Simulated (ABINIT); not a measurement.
# Ge (Fd-3m) in ABINIT: equation of state

Aim: energy against volume of Ge in PBE, for its equilibrium volume and stiffness.

Everything below comes from runs of ABINIT 10.8.3 (patched build). Logs are shortened: lines on timing, memory, paths and dates and some standing lists are left out, and cuts for length are marked. The log counts tension as positive stress, the text compression.

## (1) Starting point

Symmetry: Fd-3m, No. 227, cubic system. Conventional cell: a = 5.658 Å, b = 5.658 Å, c = 5.658 Å, α = 90.00°, β = 90.00°, γ = 90.00°. Around Ge (site symmetry -43m) lie 4 Ge at 2.45 Å.

## (2) Equation of state, PBE

run.abi reads:

```
# Datasets: one volume each
ndtset 7
getwfk -1
scalecart1 3*0.9795861087
scalecart2 3*0.9864848297
scalecart3 3*0.9932883884
scalecart4 3*1.0000000000
scalecart5 3*1.0066227096
scalecart6 3*1.0131594038
scalecart7 3*1.0196128224

# Pseudopotentials
pp_dirpath "./"
pseudos "Ge.GGA_PBE-JTH.xml"

# Structure
acell 3*1.0 Angstrom
rprim
     0.0000000000     2.8289100000     2.8289100000
     2.8289100000     0.0000000000     2.8289100000
     2.8289100000     2.8289100000     0.0000000000
ntypat 1
znucl 32
natom 2
typat 1 1
xred
     0.7500000000     0.7500000000     0.7500000000
     0.5000000000     0.5000000000     0.5000000000

# Plane-wave basis
ecut 22.0
pawecutdg 44.0
pawxcdev 0

# k points
kptopt 1
ngkpt 8 8 8
nshiftk 1
shiftk 0.0 0.0 0.0

# Exchange and correlation
ixc 11

# Bands and occupations
nband 18
occopt 3
tsmear 0.05 eV

# SCF cycle
nstep 100
tolvrs 1.0e-9

# Output
iomode 3
prtwf 1
prtden 0
prteig 0
prtebands 0
enunit 2
```

Potentials or basis: JTH PAW PBE v2.0.

Started as:

```
abinit run.abi > log 2>&1
```

run.abo:

```text
.Version 10.8.3 of ABINIT
 DATASET    1 : space group Fd -3 m (#227); Bravais cF (face-center cubic)
================================================================================
 Values of the parameters that define the memory need for DATASET  1.
     intxc =       0    ionmov =       0      iscf =      17    lmnmax =      18
     lnmax =       6     mgfft =      32  mpssoang =       3    mqgrid =    3001
     natom =       2  nloc_mem =       2    nspden =       1   nspinor =       1
    nsppol =       1      nsym =      48    n1xccc =       1    ntypat =       1
    occopt =       3   xclevel =       2
       mpw =        1427          nfft =       32768          nkpt =          29
 PAW method is used; the additional fine FFT grid is defined by:
   mgfftf=        48    nfftf =    110592
================================================================================
================================================================================
[... 71 lines left out ...]
 DATASET    7 : space group Fd -3 m (#227); Bravais cF (face-center cubic)
================================================================================
 Values of the parameters that define the memory need for DATASET  7.
     intxc =       0    ionmov =       0      iscf =      17    lmnmax =      18
     lnmax =       6     mgfft =      36  mpssoang =       3    mqgrid =    3001
     natom =       2  nloc_mem =       2    nspden =       1   nspinor =       1
    nsppol =       1      nsym =      48    n1xccc =       1    ntypat =       1
    occopt =       3   xclevel =       2
       mpw =        1612          nfft =       46656          nkpt =          29
 PAW method is used; the additional fine FFT grid is defined by:
   mgfftf=        48    nfftf =    110592
================================================================================
================================================================================

--------------------------------------------------------------------------------
------------- Echo of variables that govern the present computation ------------
--------------------------------------------------------------------------------
 -outvars: echo values of preprocessed input variables --------
            acell      1.8897261259E+00  1.8897261259E+00  1.8897261259E+00 Bohr
              amu      7.26100000E+01
             ecut      2.20000000E+01 Hartree
           enunit           2
           getwfk          -1
              ixc          11
           jdtset        1    2    3    4    5    6    7
         kptrlatt        8    0    0      0    8    0      0    0    8
          kptrlen1     5.92468958E+01
          kptrlen2     5.96641412E+01
          kptrlen3     6.00756311E+01
          kptrlen4     6.04815598E+01
          kptrlen5     6.08821116E+01
          kptrlen6     6.12774611E+01
          kptrlen7     6.16677739E+01
            natom           2
            nband          18
           ndtset           7
            ngfft1         32      32      32
            ngfft2         32      32      32
            ngfft3         32      32      32
            ngfft4         32      32      32
            ngfft5         36      36      36
            ngfft6         36      36      36
            ngfft7         36      36      36
          ngfftdg          48      48      48
             nkpt          29
            nstep         100
             nsym          48
           ntypat           1
           occopt           3
        pawecutdg      4.40000000E+01 Hartree
         pawxcdev           0
           prtden           0
        prtebands           0
           prteig           0
            rprim1     0.0000000000E+00  2.7711609388E+00  2.7711609388E+00
                       2.7711609388E+00  0.0000000000E+00  2.7711609388E+00
                       2.7711609388E+00  2.7711609388E+00  0.0000000000E+00
            rprim2     0.0000000000E+00  2.7906767996E+00  2.7906767996E+00
                       2.7906767996E+00  0.0000000000E+00  2.7906767996E+00
                       2.7906767996E+00  2.7906767996E+00  0.0000000000E+00
            rprim3     0.0000000000E+00  2.8099234548E+00  2.8099234548E+00
                       2.8099234548E+00  0.0000000000E+00  2.8099234548E+00
                       2.8099234548E+00  2.8099234548E+00  0.0000000000E+00
            rprim4     0.0000000000E+00  2.8289100000E+00  2.8289100000E+00
                       2.8289100000E+00  0.0000000000E+00  2.8289100000E+00
                       2.8289100000E+00  2.8289100000E+00  0.0000000000E+00
            rprim5     0.0000000000E+00  2.8476450494E+00  2.8476450494E+00
                       2.8476450494E+00  0.0000000000E+00  2.8476450494E+00
                       2.8476450494E+00  2.8476450494E+00  0.0000000000E+00
            rprim6     0.0000000000E+00  2.8661367690E+00  2.8661367690E+00
                       2.8661367690E+00  0.0000000000E+00  2.8661367690E+00
                       2.8661367690E+00  2.8661367690E+00  0.0000000000E+00
            rprim7     0.0000000000E+00  2.8843929094E+00  2.8843929094E+00
                       2.8843929094E+00  0.0000000000E+00  2.8843929094E+00
                       2.8843929094E+00  2.8843929094E+00  0.0000000000E+00
          spgroup         227
           tolvrs      1.00000000E-09
           tsmear      1.83746611E-03 Hartree
            typat      1  1
           useylm           1
           xangst1     4.1567414081E+00  4.1567414081E+00  4.1567414081E+00
                       2.7711609388E+00  2.7711609388E+00  2.7711609388E+00
           xangst2     4.1860151994E+00  4.1860151994E+00  4.1860151994E+00
                       2.7906767996E+00  2.7906767996E+00  2.7906767996E+00
           xangst3     4.2148851822E+00  4.2148851822E+00  4.2148851822E+00
                       2.8099234548E+00  2.8099234548E+00  2.8099234548E+00
           xangst4     4.2433650000E+00  4.2433650000E+00  4.2433650000E+00
                       2.8289100000E+00  2.8289100000E+00  2.8289100000E+00
           xangst5     4.2714675741E+00  4.2714675741E+00  4.2714675741E+00
                       2.8476450494E+00  2.8476450494E+00  2.8476450494E+00
           xangst6     4.2992051535E+00  4.2992051535E+00  4.2992051535E+00
                       2.8661367690E+00  2.8661367690E+00  2.8661367690E+00
           xangst7     4.3265893641E+00  4.3265893641E+00  4.3265893641E+00
                       2.8843929094E+00  2.8843929094E+00  2.8843929094E+00
            xcart1     7.8551028376E+00  7.8551028376E+00  7.8551028376E+00
                       5.2367352251E+00  5.2367352251E+00  5.2367352251E+00
            xcart2     7.9104222857E+00  7.9104222857E+00  7.9104222857E+00
                       5.2736148571E+00  5.2736148571E+00  5.2736148571E+00
            xcart3     7.9649786466E+00  7.9649786466E+00  7.9649786466E+00
                       5.3099857644E+00  5.3099857644E+00  5.3099857644E+00
            xcart4     8.0187977023E+00  8.0187977023E+00  8.0187977023E+00
                       5.3458651348E+00  5.3458651348E+00  5.3458651348E+00
            xcart5     8.0719038708E+00  8.0719038708E+00  8.0719038708E+00
                       5.3812692472E+00  5.3812692472E+00  5.3812692472E+00
            xcart6     8.1243202992E+00  8.1243202992E+00  8.1243202992E+00
                       5.4162135328E+00  5.4162135328E+00  5.4162135328E+00
            xcart7     8.1760689575E+00  8.1760689575E+00  8.1760689575E+00
                       5.4507126383E+00  5.4507126383E+00  5.4507126383E+00
             xred      7.5000000000E-01  7.5000000000E-01  7.5000000000E-01
                       5.0000000000E-01  5.0000000000E-01  5.0000000000E-01
            znucl       32.00000

================================================================================

 chkinp: Checking input parameters for consistency, jdtset=   1.

 chkinp: Checking input parameters for consistency, jdtset=   2.
[... 40 lines left out ...]
 getcut: wavevector=  0.0000  0.0000  0.0000  ngfft=  48  48  48
         ecut(hartree)=     44.000   => boxcut(ratio)=   2.17057

--- Pseudopotential description ------------------------------------------------
- pspini: atom type   1  psp file is ./Ge.GGA_PBE-JTH.xml
 Pseudopotential format is: paw10
 basis_size (lnmax)=  6 (lmn_size= 18), orbitals=   0   0   1   1   2   2
 Spheres core radius: rc_sph= 2.30476891
 Shapefunction is SIN type: shapef(r)=[sin(pi*r/rshp)/(pi*r/rshp)]**2
 Radius for shape functions =  1.99988291
 Compensation charge density is not taken into account in XC energy/potential

   1.13473484E+03                                ecore*ucvol(ha*bohr**3)
--------------------------------------------------------------------------------

================================================================================

--- !BeginCycle
iteration_state: {dtset: 1, }
solver: {iscf: 17, nstep: 100, nline: 4, wfoptalg: 10, }
tolerances: {tolvrs: 1.00E-09, }
...
[... 767 lines left out ...]
 getcut: wavevector=  0.0000  0.0000  0.0000  ngfft=  36  36  36
         ecut(hartree)=     22.000   => boxcut(ratio)=   2.24040

 getcut : COMMENT -
  Note that boxcut > 2.2 ; recall that boxcut=Gcut(box)/Gcut(sphere) = 2
  is sufficient for exact treatment of convolution.
  Such a large boxcut is a waste : you could raise ecut
  e.g. ecut=   27.606752 Hartrees makes boxcut=2

 Fine grid specifications (used for densities):

 getcut: wavevector=  0.0000  0.0000  0.0000  ngfft=  48  48  48
         ecut(hartree)=     44.000   => boxcut(ratio)=   2.11227
--------------------------------------------------------------------------------
[... 190 lines left out ...]
 getcut: wavevector=  0.0000  0.0000  0.0000  ngfft=  36  36  36
         ecut(hartree)=     22.000   => boxcut(ratio)=   2.22595

 getcut : COMMENT -
  Note that boxcut > 2.2 ; recall that boxcut=Gcut(box)/Gcut(sphere) = 2
  is sufficient for exact treatment of convolution.
  Such a large boxcut is a waste : you could raise ecut
  e.g. ecut=   27.251675 Hartrees makes boxcut=2

 Fine grid specifications (used for densities):

 getcut: wavevector=  0.0000  0.0000  0.0000  ngfft=  48  48  48
         ecut(hartree)=     44.000   => boxcut(ratio)=   2.09865
--------------------------------------------------------------------------------
[... 187 lines left out ...]
 getcut: wavevector=  0.0000  0.0000  0.0000  ngfft=  36  36  36
         ecut(hartree)=     22.000   => boxcut(ratio)=   2.21186

 getcut : COMMENT -
  Note that boxcut > 2.2 ; recall that boxcut=Gcut(box)/Gcut(sphere) = 2
  is sufficient for exact treatment of convolution.
  Such a large boxcut is a waste : you could raise ecut
  e.g. ecut=   26.907800 Hartrees makes boxcut=2

 Fine grid specifications (used for densities):

 getcut: wavevector=  0.0000  0.0000  0.0000  ngfft=  48  48  48
         ecut(hartree)=     44.000   => boxcut(ratio)=   2.08536
--------------------------------------------------------------------------------
[... 156 lines left out ...]
-Cartesian components of stress tensor (GPa)         [Pressure= -6.7264E-01 GPa]
- sigma(1 1)=  6.72637910E-01  sigma(3 2)=  0.00000000E+00
- sigma(2 2)=  6.72637910E-01  sigma(3 1)=  0.00000000E+00
- sigma(3 3)=  6.72637910E-01  sigma(2 1)=  0.00000000E+00

== END DATASET(S) ==============================================================
================================================================================

 -outvars: echo values of variables after computation  --------
            acell      1.8897261259E+00  1.8897261259E+00  1.8897261259E+00 Bohr
           etotal1    -1.9115409687E+02
           etotal2    -1.9115578407E+02
           etotal3    -1.9115708923E+02
           etotal4    -1.9115803533E+02
           etotal5    -1.9115867330E+02
           etotal6    -1.9115903269E+02
           etotal7    -1.9115913654E+02
            fcart1    -3.2136497114E-30  8.0341242785E-31  1.6068248557E-30
                       3.2136497114E-30 -8.0341242785E-31 -1.6068248557E-30
            fcart2     4.4875911112E-31 -2.4931061729E-31 -1.4958637037E-31
                      -4.4875911112E-31  2.4931061729E-31  1.4958637037E-31
            fcart3     0.0000000000E+00  1.5846589230E-30 -3.1693178459E-30
                       0.0000000000E+00 -1.5846589230E-30  3.1693178459E-30
            fcart4     1.6723997645E-30 -1.0821410241E-30  2.9512937020E-31
                      -1.6723997645E-30  1.0821410241E-30 -2.9512937020E-31
            fcart5    -1.9545844892E-31  2.9318767338E-31 -3.9091689785E-31
                       1.9545844892E-31 -2.9318767338E-31  3.9091689785E-31
[... 38 lines left out ...]
                       0.0000000000E+00  0.0000000000E+00  0.0000000000E+00
           xangst1     4.1567414081E+00  4.1567414081E+00  4.1567414081E+00
                       2.7711609388E+00  2.7711609388E+00  2.7711609388E+00
           xangst2     4.1860151994E+00  4.1860151994E+00  4.1860151994E+00
                       2.7906767996E+00  2.7906767996E+00  2.7906767996E+00
           xangst3     4.2148851822E+00  4.2148851822E+00  4.2148851822E+00
                       2.8099234548E+00  2.8099234548E+00  2.8099234548E+00
           xangst4     4.2433650000E+00  4.2433650000E+00  4.2433650000E+00
                       2.8289100000E+00  2.8289100000E+00  2.8289100000E+00
           xangst5     4.2714675741E+00  4.2714675741E+00  4.2714675741E+00
                       2.8476450494E+00  2.8476450494E+00  2.8476450494E+00
           xangst6     4.2992051535E+00  4.2992051535E+00  4.2992051535E+00
                       2.8661367690E+00  2.8661367690E+00  2.8661367690E+00
           xangst7     4.3265893641E+00  4.3265893641E+00  4.3265893641E+00
                       2.8843929094E+00  2.8843929094E+00  2.8843929094E+00
             xred      7.5000000000E-01  7.5000000000E-01  7.5000000000E-01
                       5.0000000000E-01  5.0000000000E-01  5.0000000000E-01
 Calculation completed.
```

It took 3.2 min on 1 thread of Arm Neoverse V2, shared host; peak memory 0.17 GiB.

Results:

```yaml
Equilibrium_volume: "23.97 Å³/atom (rough: see the caveat)"
Bulk_modulus: 58 GPa (rough)
```

Energy against volume, from the lowest point:
```csv
volume (Å³/atom),energy (meV/atom)
21.281,68.57
21.733,45.61
22.186,27.86
22.639,14.98
23.092,6.30
23.545,1.41
23.997,0.00
```

Caveat: pressures at fixed basis lie under the slope of the energies; the minimum lies near or beyond the end of the volumes run; the atomic spheres overlap.
